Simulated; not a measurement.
C2H4 on a (110) slab of InP (F-43m (No. 216)), 3 planes, outer planes InP (top) and InP (bottom), 1 a cell of 49.1 Å², relaxed and still whole (its atoms last):

```
CELL_PARAMETERS angstrom
8.33479 0.00000 0.00000
0.00000 5.89359 0.00000
0.00000 0.00000 24.62060
ATOMIC_POSITIONS crystal
In 0.25000 0.50000 0.32493
In 0.75000 0.50000 0.32493
P 0.50000 0.25000 0.32493
P 0.00000 0.25000 0.32493
In 0.49969 0.05510 0.41816
In 0.00136 0.05520 0.41820
P 0.75052 0.80357 0.40322
P 0.25048 0.80180 0.40430
In 0.75069 0.48909 0.47473
In 0.25070 0.50212 0.48034
P 0.99882 0.28208 0.50707
P 0.50258 0.28187 0.50700
C 0.33227 0.75959 0.57668
C 0.17081 0.76049 0.57662
H 0.40021 0.62552 0.59683
H 0.40112 0.89653 0.55775
H 0.10313 0.89842 0.55762
H 0.10191 0.62724 0.59672
```

The calculation used DFT PBE+D3(BJ), scalar-relativistic, plane waves, PAW. Plane waves to 420 eV, a k mesh through Γ of 2×3×1 on the computed 18-atom cell and Gaussian smearing (0.05 eV); no spin polarisation. The cell repeats along c with a dipole correction in the vacuum.

It binds with 0.56 eV a molecule against the clean slab and the free molecule (no zero-point or thermal terms); its shortest contact is H–P 2.72 Å. Take first-order desorption with no barrier to adsorption, no reaction on the face and an assumed prefactor of 10^13 s⁻¹.

Problem. How long does a molecule stay at 300 K?

Solution. τ = ν⁻¹·exp(E/k_BT) with k_BT = 0.0259 eV: E/k_BT = 21.7, so τ ≈ 3×10^-4 s. At about one hit a site a second (10⁻⁶ mbar) the coverage is near τ × 1 s⁻¹, so a layer needs roughly 4×10^-3 mbar.

Problem. Where does its peak lie in a desorption experiment heated at 1 K/s?

Solution. The peak obeys E/(k_B·T_p²) = (ν/β)·exp(−E/k_BT_p). Solving gives T_p ≈ 204 K (E/k_BT_p = 31.8). An error of 0.1 eV in E moves it by about 36 K, and larger molecules have larger prefactors, which lowers it.

Problem. Is this physisorption or chemisorption?

Solution. The tightest contact, C–In 2.90 Å, is 1.33 times the sum of covalent radii, and deformation and lateral interaction add up to +0.03 eV; about 0.04 e cross the plane between them. It lies between the two: closer or more distorted than a van der Waals contact, longer than a covalent bond.

The clean reference is an ideal cut relaxed in this small cell. Real faces with dangling bonds reconstruct or are passivated, and a lower clean face would weaken the binding, shorten τ and lower T_p.

Wall time of the runs, where recorded: PBE+D3(BJ) cell relaxation (2 atoms), 3.2 s; PBE+D3(BJ) single point (3 runs, 6 to 18 atoms), 4.1 to 14 s each; PBE+D3(BJ) relaxation (4 runs, 6 to 18 atoms), 10 s to 9.6 min each. They ran on 4 threads of various Arm Neoverse and Intel Xeon processors. Launch command of the longest: `dft run input.yaml --threads 4 --pin off --max-ram 10240MiB --backend cpu --events-out ev --progress --plain --runs-dir out`. The times give a sense of scale, and aren't a controlled comparison. The hosts were shared with other jobs. The program was a development build.
